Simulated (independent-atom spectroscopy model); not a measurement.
## Data sheet for Y₄Sb₃ from an independent-atom model

Density 6.46 g/cm³ (from a cell in the Crystallography Open Database); formula mass 721 g/mol; mass fractions Y 49.3 %, Sb 50.7 %.

**Neutron scattering length density.** Computed from tabulated neutron scattering lengths and cross sections; absorption goes as the wavelength, and magnetic scattering is left out.

Wavelength 1 Å.

| Property | Result |
| --- | --- |
| Scattering length density | 2.57 × 10⁻⁶ Å⁻² |
| Critical q | 0.0114 Å⁻¹ |
| Absorption coefficient | 0.0596 cm⁻¹ |
| Incoherent coefficient | 0.00324 cm⁻¹ |
| N × coherent cross section (no crystal structure) | 0.226 cm⁻¹ |
| 1/e length, absorption and incoherent | 159 mm |
| X-ray scattering length density at Cu Kα (rₑNΣf₁, Henke) | 46.8 × 10⁻⁶ Å⁻² |

**Ion backscattering.** Simulated ion backscattering from a thin film (Rutherford cross sections with L'Ecuyer screening, mean atomic weights, no energy loss or resonances); ideal resolution, and atoms about as light as the ion give no peak.

Conditions: 2 MeV ⁴He ions, scattering angle 160°.

```tsv
energy (keV)	assignment	relative intensity	kinematic factor	cross section (b/sr)
1679	Y	78.1	0.8396	2.07
1760	Sb	100.0	0.8802	3.54
```
